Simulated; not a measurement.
# ZrS2: stress in a strained cell

Aim: deform ZrS2 (equal xy, yz and zx engineering shear strains of +2 %) and compute stress, forces and field gradients with LAPW, PAW and all-electron datasets made for the crystal.

Method: DFT PBEsol, scalar-relativistic.

### 1 The structure to begin with

Symmetry: P-3m1, No. 164, trigonal system. Conventional cell: a = 3.630 Å, b = 3.630 Å, c = 5.850 Å, α = 90.00°, β = 90.00°, γ = 120.00°. Zr (site symmetry -3m) has 6 S at 2.55 Å in its first shell of neighbours. S (site symmetry 3m) is surrounded by 3 Zr at 2.55 Å.

As a file:

```
CELL_PARAMETERS angstrom
3.63000 0.00000 0.00000
-1.81500 3.14367 0.00000
0.00000 0.00000 5.85000
ATOMIC_POSITIONS crystal
Zr 0.00000 0.00000 0.00000
S 0.33333 0.66667 0.24920
S 0.66667 0.33333 0.75080
```

Atoms are numbered in the order of the input: Zr1, S2, S3.

### 2 After the deformation

Space group P-3m1 before, P-1 after.

### 3 Full-potential LAPW

input.yaml reads:

```yaml
crystal:
  lattice:
    - [3.6299990406, 0.0362999904, 0.0362999904]
    - [-1.7835628064, 3.1255213896, 0.0132867186]
    - [0.0585, 0.0585, 5.85]
  atoms:
    - { symbol: Zr, position: [0.0, 0.0, 0.0] }
    - { symbol: S, position: [0.3333333333, 0.6666666667, 0.2492] }
    - { symbol: S, position: [0.6666666667, 0.3333333333, 0.7508] }
kpoints:
  mp_grid: { grid: [8, 8, 4] }
  band_path:
    path:
      - [0.0, 0.0, 0.0]
      - [0.0, -0.5, 0.0]
      - [0.0, 0.0, 0.5]
      - [0.0, 0.0, 0.0]
      - [-0.5, 0.0, 0.0]
      - [-0.5, 0.5, -0.5]
      - [0.0, 0.0, 0.0]
      - [-0.5, 0.0, -0.5]
      - [-0.5, 0.5, 0.0]
    npoints: 5
scf:
  occupations: { method: fermi_dirac, width: 0.02 }
hamiltonian:
  xc: pbesol
  pseudopotentials: { kind: all_electron, lapw: { basis_error: 0.001 } }
output:
  forces: true
  stress: true
  eigenvalues: true
```

Launch:

```
$ dft run input.yaml --threads 1 --pin off --max-ram 4096MiB --backend cpu --events-out ev --progress --plain --runs-dir out
```

### 4 Frozen-core PAW

input.yaml reads:

```yaml
crystal:
  lattice:
    - [3.6299990406, 0.0362999904, 0.0362999904]
    - [-1.7835628064, 3.1255213896, 0.0132867186]
    - [0.0585, 0.0585, 5.85]
  atoms:
    - { symbol: Zr, position: [0.0, 0.0, 0.0] }
    - { symbol: S, position: [0.3333333333, 0.6666666667, 0.2492] }
    - { symbol: S, position: [0.6666666667, 0.3333333333, 0.7508] }
kpoints:
  mp_grid: { grid: [8, 8, 4] }
scf:
  occupations: { method: fermi_dirac, width: 0.02 }
hamiltonian:
  xc: pbesol
  pseudopotentials: { kind: paw }
output:
  forces: true
  stress: true
  eigenvalues: true
  efg: { contact_densities: true }
  write_density: true
  write_potential: true
  elf: true
  volumetric_format: npy
```

### 5 Datasets made for this crystal

Changes to input.yaml since step 4:

```diff
@@ -15,3 +15,3 @@
   xc: pbesol
-  pseudopotentials: { kind: paw }
+  pseudopotentials: { kind: all_electron, datasets: crystal }
 output:
@@ -21,5 +21 @@
   efg: { contact_densities: true }
-  write_density: true
-  write_potential: true
-  elf: true
-  volumetric_format: npy
```

(Steps that only read results are left out.)

What does the calculation give? Wanted: pressure; largest shear or deviatoric stress.

The runs gave:

```
                                 quantity                                              value
                                 pressure  LAPW -0.29, PAW -0.31, crystal datasets -0.29 GPa
largest shear or deviatoric stress (LAPW)                                           1.53 GPa
```

The largest part of the stress beyond the pressure is 1.53 GPa in size, in the yz component; the atoms are carried along and not relaxed. No run of the undeformed cell stands beside it, so pressure and stress hold what the given cell had before the change, as far as its symmetry allows. PAW: stress within 0.03 GPa of LAPW, forces within 2 meV/Å. Crystal datasets: stress within 0.01 GPa of LAPW, forces within 1 meV/Å.

Time and hardware: 3 timed runs behind this (inputs of 3 atoms) took 12 to 61 s of wall time each, on one thread of Arm Neoverse V1. The hosts were shared, and the program was a development build.
